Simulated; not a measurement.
## Replacing Ca by Th in CaPb3

```
CELL_PARAMETERS angstrom
4.85036 0.00000 0.00000
0.00000 4.85036 0.00000
0.00000 0.00000 4.85036
ATOMIC_POSITIONS crystal
Ca 0.00000 0.00000 0.00000
Pb 0.00000 0.50000 0.50000
Pb 0.50000 0.00000 0.50000
Pb 0.50000 0.50000 0.00000
```

Method: PBEsol, PAW datasets, plane waves to 420 eV, 7×7×7 Γ-centred mesh, gaussian occupations of width 0.298 eV. Spin: none. Single points at fixed atoms.

Now every Ca is replaced by Th on the same fractional sites, and the cell goes from 28.53 to 28.10 Å³ an atom (a = 4.826 Å, b = 4.826 Å, c = 4.826 Å, α = 90.00°, β = 90.00°, γ = 90.00°; 7×7×7 Γ-centred mesh, fermi-dirac occupations of width 0.100 eV).

**Question.** What changes?

**Answer.** The runs give:

```json
{"quantity": "pressure (GPa)", "CaPb3": "0.4", "ThPb$_{3}$": "0.3"}
{"quantity": "formation energy (eV/atom)", "CaPb3": "-0.352", "ThPb$_{3}$": "-0.276"}
```

Mean Bader charges in e: Ca +1.24 becomes Th +1.34; Pb -0.41 → -0.45. Th is more electronegative than Ca (Pauling 1.30 against 1.00); its site ends 0.10 e more positive, though valence and size count here beside electronegativity; the Pb atoms balance it. Neither shows a clear gap on its mesh.

Origins: CaPb3, a database entry at a slightly scaled volume; ThPb3, a known structure type with other elements put in, at an estimated volume. An invented cell need not be a known compound.

Caveats: atoms and cells are not relaxed; wide smearing; pressure is positive in compression; a dash marks a value that doesn't apply or isn't given.

Time and hardware: of two timed runs behind this (inputs of 4 atoms), the shorter took 17 s of wall time and the longer 24 s, on one thread (processor not recorded). The program was a development build.
